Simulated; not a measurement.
## Strain response of FeB$_{2}$

Method: DFT PBEsol, scalar-relativistic, plane waves, PAW. Settings: 420 eV cutoff, 15×15×16 k-mesh, Gaussian smearing of 0.10 eV, collinear spin.

Reference structure (relaxed):

```
Fe B
1.0
     3.02912    0.00000    0.00000
    -1.51456    2.62329    0.00000
     0.00000    0.00000    2.65365
Fe B
1 2
Direct
  0.00000 0.00000 0.00000
  0.33333 0.66667 0.50000
  0.66667 0.33333 0.50000
```

Deformation: biaxial strain in the a-b plane, with the length and tilt of c and the atoms relaxed, all within the symmetry that the strain leaves. Energies are extrapolated to zero smearing. Stress is positive in compression, on the Cartesian axes of the cell above.

```json
{"strain (%)": "-1.0", "ΔE (meV/atom)": "2.8", "a (Å)": "2.999", "b (Å)": "2.999", "c (Å)": "2.687", "σxx (GPa)": "5.66", "σyy (GPa)": "5.66", "σzz (GPa)": "0.00", "moment (μB/cell)": "0.63"}
{"strain (%)": "+0.0", "ΔE (meV/atom)": "0.0", "a (Å)": "3.029", "b (Å)": "3.029", "c (Å)": "2.654", "σxx (GPa)": "0.04", "σyy (GPa)": "0.04", "σzz (GPa)": "-0.02", "moment (μB/cell)": "0.62"}
{"strain (%)": "+1.0", "ΔE (meV/atom)": "2.0", "a (Å)": "3.059", "b (Å)": "3.059", "c (Å)": "2.617", "σxx (GPa)": "-4.82", "σyy (GPa)": "-4.82", "σzz (GPa)": "0.00", "moment (μB/cell)": "0.59"}
```

Wall times with 3 atoms in the input, where recorded: PBEsol single point, 21 s; PBEsol cell relaxation (2 runs), 2.4 to 2.5 min each. They ran on one thread (processor not recorded). Launch command: `dft run input.yaml --threads 1 --pin off --max-ram 1331MiB --backend cpu --events-out ev --progress --plain --runs-dir out`. This isn't a like-for-like benchmark. The program was a development build.
